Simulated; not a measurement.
The cell comes from COD entry 9013158, which wasn't checked; take it as a given geometry. It is an old determination, and later ones may differ. The listed cell was then made from it by scaling, straining or moving an atom.

SnSb: DFT, LDA, all-electron LAPW, scalar-relativistic. What sets it apart from a plain run of this crystal: volume scaled by 0.99.

Command: `dft run input.yaml --threads 1 --pin off --max-ram 3072MiB --backend cpu --events-out ev --progress --plain --runs-dir out` The run took 65 s on 1 thread of Arm Neoverse V2, with other jobs on the host, peak memory 0.79 GiB.

```yaml
crystal:
  lattice:
    - [2.1462118219, 1.2391159731, 3.5617951602]
    - [-2.1462118219, 1.2391159731, 3.5617951602]
    - [0.0, -2.4782319462, 3.5617951602]
  atoms:
    - { symbol: Sn, position: [0.0, 0.0, 0.0] }
    - { symbol: Sb, position: [0.5, 0.5, 0.5] }
kpoints:
  mp_grid: { grid: [12, 12, 12] }
  band_path:
    path:
      - [0.0, 0.0, 0.0]
      - [0.5, 0.5, 0.5]
      - [0.7526479674, 0.2473520326, 0.5]
      - [0.5, -0.2473520326, 0.2473520326]
      - [0.5, 0.0, 0.0]
      - [0.0, 0.0, 0.0]
      - [0.3736760163, -0.3736760163, 0.0]
      - [0.6263239837, 0.0, 0.3736760163]
      - [0.5, 0.0, 0.5]
    npoints: 5
scf:
  occupations: { method: fermi_dirac, width: 0.05 }
hamiltonian:
  xc: lda
  pseudopotentials: { kind: all_electron, lapw: { basis_error: 0.0005 } }
output:
  forces: true
  stress: true
  eigenvalues: true
```

Output:

```
LAPW: plane waves up to 7.630 Å⁻¹, error target 5.0e-4 eV per atom; small_component_spin mean_spin; Sn in spheres of 1.531 Å, 22 of its electrons in bands, Dirac shells []; Sb in spheres of 1.520 Å, 23 of its electrons in bands, Dirac shells []
Engine: dft
Pseudopotentials: kind: all_electron
Pseudopotential: Sn, LAPW, valence charge 22, Koelling and Harmon's equation, gaussian nucleus
Pseudopotential: Sb, LAPW, valence charge 23, Koelling and Harmon's equation, gaussian nucleus
Functional definition: SPW92
  exchange = slater_x
  correlation = pw_c
Crystal: 2 atoms, lattice volume = 56.834 Å³
Basis set: ecut = 221.79034341816896 eV, 411 PW (Γ), exchange–correlation at level 2
Bands: 27, of which v1, the nominal top of the filled ones, is band 23 counted from 1 (22 counted from 0)
Symmetry: 12 space group operations
Space group: R-3m (ITA 166), of the structure as read, at distance tolerance 3.8e-5 Å
k-points: 189 of 1728
Non-local potential: Sn, projectors of the file, none
Non-local potential: Sb, projectors of the file, none
Initial density: superposition of atomic densities (chi_scale 0.1, normalization cell, long waves kept (reshape's long-wave potential 0.00 eV rms))
Initial wavefunctions: plane waves of lowest kinetic energy (no species holds an atomic orbital)
Functional: x = slater, c = lda
iter 1 solved again at ethr=1.72e-4 eV; its pass at ethr=1.00e-1 eV (dr2=7.73e-2 eV) is discarded
SCF iter   1: F=—  HF=-344164.689561 eV  |F-HF|=—  |Δ(HF+E_count)|=         —  Δρ=1.07e-2  dr2=7.77e-2  ethr=1.72e-4  ⟨swp⟩=3.0  Hψ=33878  notcnv=0
preconditioner: auto → Kerker (q_TF=auto, 2.624 Å⁻¹)  [metal: Δε(μ)=0.023 eV  Ē_g=17.383 eV  σ=0.050 eV  W_gap=0.12  n_scr=14 (ndim 8)  ℏωp=21.5 eV  f_vac=0.006  D(μ)=0.93/eV (n_scr^D=0)]
SCF iter   2: F=—  HF=-344164.662061 eV  |F-HF|=—  |Δ(HF+E_count)|=   2.75e-2  Δρ=7.02e-3  dr2=3.52e-2  ethr=1.72e-4  ⟨swp⟩=2.0  Hψ=15556  notcnv=0
SCF iter   3: F=—  HF=-344164.658464 eV  |F-HF|=—  |Δ(HF+E_count)|=   3.60e-3  Δρ=3.66e-3  dr2=1.16e-2  ethr=7.83e-5  ⟨swp⟩=2.0  Hψ=15287  notcnv=0
SCF iter   4: F=—  HF=-344164.657162 eV  |F-HF|=—  |Δ(HF+E_count)|=   1.30e-3  Δρ=1.32e-3  dr2=1.88e-3  ethr=2.57e-5  ⟨swp⟩=2.0  Hψ=15295  notcnv=0
iter 5 solved again at ethr=3.94e-7 eV; its pass at ethr=4.17e-6 eV (dr2=1.77e-4 eV) is discarded
SCF iter   5: F=—  HF=-344164.656813 eV  |F-HF|=—  |Δ(HF+E_count)|=   3.49e-4  Δρ=4.32e-4  dr2=1.78e-4  ethr=3.94e-7  ⟨swp⟩=2.0  Hψ=25826  notcnv=0
SCF iter   6: F=—  HF=-344164.656751 eV  |F-HF|=—  |Δ(HF+E_count)|=   6.20e-5  Δρ=2.69e-4  dr2=4.83e-5  ethr=3.94e-7  ⟨swp⟩=2.0  Hψ=15290  notcnv=0
SCF iter   7: F=—  HF=-344164.656754 eV  |F-HF|=—  |Δ(HF+E_count)|=   3.16e-6  Δρ=8.70e-5  dr2=5.86e-6  ethr=1.07e-7  ⟨swp⟩=2.0  Hψ=15289  notcnv=0
SCF iter   8: F=—  HF=-344164.656755 eV  |F-HF|=—  |Δ(HF+E_count)|=   8.66e-7  Δρ=1.93e-5  dr2=3.77e-7  ethr=1.30e-8  ⟨swp⟩=2.0  Hψ=15289  notcnv=0
SCF iter   9: F=-344164.656754 eV  HF=-344164.656754 eV  |F-HF|=7.68e-9  |Δ(HF+E_count)|=   7.34e-8  Δρ=6.87e-6  dr2=4.36e-8  ethr=8.37e-10  ⟨swp⟩=2.0  Hψ=15289  notcnv=0
SCF 1 converged in 9 iterations: F = -344164.656754 eV  dr2 = 4.36e-8
NSCF: frozen V_eff on 41 k-points
SCF converged after 9 iterations
Free energy (F): -344164.656754 eV
Harris-Foulkes:  -344164.656754 eV  (|F-HF|=7.68e-9)
Internal energy: -344164.647765 eV  (E = F + TS)
E sigma→0 (E₀):  -344164.652260 eV
Entropy (-TS):   -0.008990 eV (-4.495 meV/atom)
Fermi energy:    12.761992 eV
--- Per-component energies (eV) ---
  E_band       = -1603.655767
  E_kinetic    = 362248.583091
  E_xc         = -8844.775968
  E_electrostatic = -697568.454887  (all electrons and nuclei)
  E_smearing   = -0.008990  (= −TS)
  E_closure    = 0.000000  (closes the sum)
  E_atoms      = -344155.325051  (free atoms, spherical and without spin; not in F)
  Σ components = -344164.656754   (vs F -344164.656754, Δ=0.00e0)
  Basis errors (estimates in eV, not in F): energy 1.6e-4 per atom: plane waves 1.6e-4 (8.5e-5 summed), levels above the bands 1.6e-50, relativity 2.0e-9, radial functions 6.1e-6, core shells 2.4e-9; eigenvalues (radial functions only) 6.7e-7; not estimated: angular momenta, meshes, grids; target (lapw.basis_error) 5.0e-4; muffin-tin radii Sn 1.531 Å, Sb 1.520 Å
--- Forces (eV/Å), atoms counted from 1 ---
  atom   1  Sn     0.00000000     0.00000000     0.00000000
  atom   2  Sb     0.00000000     0.00000000     0.00000000
  max |Σ_I F_I| component: 0.00e0 eV/Å
--- Stress (GPa, compression-positive) ---
       -1.700582       0.000000       0.000000
        0.000000      -1.700582      -0.000000
        0.000000      -0.000000      -2.105483
  P = ⅓ Tr σ = -1.8355 GPa (-18.355 kbar)
--- Band table (eV; the first three rows and the last of 189) ---
  k-point 0: bands = ["-130.7315", "-116.2127", "-83.8574", "-83.8565", "-83.8565", "-72.1314", "-72.1314", "-72.1301", "-15.9163", "-15.9163", "-15.9018", "-15.9004", "-15.9004", "-8.5749", "-8.5749", "-8.5618", "-8.5618", "-8.5618", "0.8928", "10.2323", "11.8177", "12.0140", "12.0140", "17.2820", "17.2820", "17.3450", "18.1343"]
  k-point 1: bands = ["-130.7315", "-116.2127", "-83.8574", "-83.8565", "-83.8565", "-72.1314", "-72.1314", "-72.1301", "-15.9161", "-15.9161", "-15.9016", "-15.9003", "-15.9001", "-8.5758", "-8.5757", "-8.5617", "-8.5613", "-8.5613", "0.9723", "9.6172", "11.8505", "12.0222", "12.4346", "16.8866", "16.9143", "16.9907", "18.1405"]
  k-point 2: bands = ["-130.7315", "-116.2127", "-83.8574", "-83.8565", "-83.8565", "-72.1314", "-72.1314", "-72.1301", "-15.9156", "-15.9156", "-15.9009", "-15.8999", "-15.8994", "-8.5785", "-8.5780", "-8.5616", "-8.5598", "-8.5597", "1.2096", "8.4887", "11.9007", "12.0561", "13.0328", "16.0818", "16.0891", "16.3318", "18.1660"]
  k-point 188: bands = ["-130.7315", "-116.2127", "-83.8575", "-83.8565", "-83.8565", "-72.1314", "-72.1314", "-72.1302", "-15.9135", "-15.9135", "-15.8999", "-15.8969", "-15.8969", "-8.5893", "-8.5893", "-8.5606", "-8.5535", "-8.5535", "3.0736", "4.5190", "12.6642", "12.6642", "13.7331", "13.7331", "14.0913", "14.4537", "22.0969"]
```
